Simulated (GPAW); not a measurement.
The system is Mn3Si.

```
CELL_PARAMETERS angstrom
0.00000 2.86100 2.86100
2.86100 0.00000 2.86100
2.86100 2.86100 0.00000
ATOMIC_POSITIONS crystal
Mn 0.75000 0.75000 0.75000
Mn 0.25000 0.25000 0.25000
Mn 0.50000 0.50000 0.50000
Si 0.00000 0.00000 0.00000
```

```yaml
Program: GPAW 26.7.0
Task: relaxation of cell and atoms
Functional: PBEsol
Potentials_or_basis: PAW data sets generated in the run's folder for this functional
Cutoff: 600 eV
Basis: pw
k_mesh: 6 × 6 × 6
Occupations: fermi-dirac, width 0.05 eV
Spin: collinear spin, ferromagnetic start
Starting_moments: "[4.0, 4.0, 4.0, 0.0] μB"
```

At the start: pressure -14.5 GPa; volume 11.71 Å³/atom.

Question: How do energy, volume and symmetry change on relaxing?

Answer: Over 4 steps the energy falls by 39.9 meV/atom and the volume is 10.88 Å³/atom (-7.1 %); space group Fm-3m (No. 225, to 0.05 Å); moment 1.07 μB per cell.

Step by step:
| step | energy change (eV) | largest force (eV/Å) | pressure (GPa) | volume (Å³) |
| --- | --- | --- | --- | --- |
| 1 | 0.0000 | 0.0000 | -14.48 | 46.84 |
| 2 | -0.0442 | 0.0000 | -12.58 | 46.31 |
| 3 | -0.1583 | 0.0000 | 1.45 | 43.22 |
| 4 | -0.1598 | 0.0000 | -0.14 | 43.51 |

Final structure:
```cif
data_structure
_symmetry_space_group_name_H-M 'P 1'
_symmetry_Int_Tables_number 1
_cell_length_a 3.9481
_cell_length_b 3.9481
_cell_length_c 3.9481
_cell_angle_alpha 60.000
_cell_angle_beta 60.000
_cell_angle_gamma 60.000
_cell_volume 43.51
loop_
_atom_site_label
_atom_site_type_symbol
_atom_site_fract_x
_atom_site_fract_y
_atom_site_fract_z
_atom_site_occupancy
Mn1 Mn 0.75000 0.75000 0.75000 1
Mn2 Mn 0.25000 0.25000 0.25000 1
Mn3 Mn 0.50000 0.50000 0.50000 1
Si1 Si 0.00000 0.00000 0.00000 1
```

Caveat: each step starts from the last one's moments, so a moment once lost doesn't come back; the real-space grid changes only in steps as the cell moves.

Time and hardware: the PBEsol cell relaxation behind this (4 atoms in its input) took 10 min of wall time on one thread of Arm Neoverse V1. The host was shared, so the time is rough.
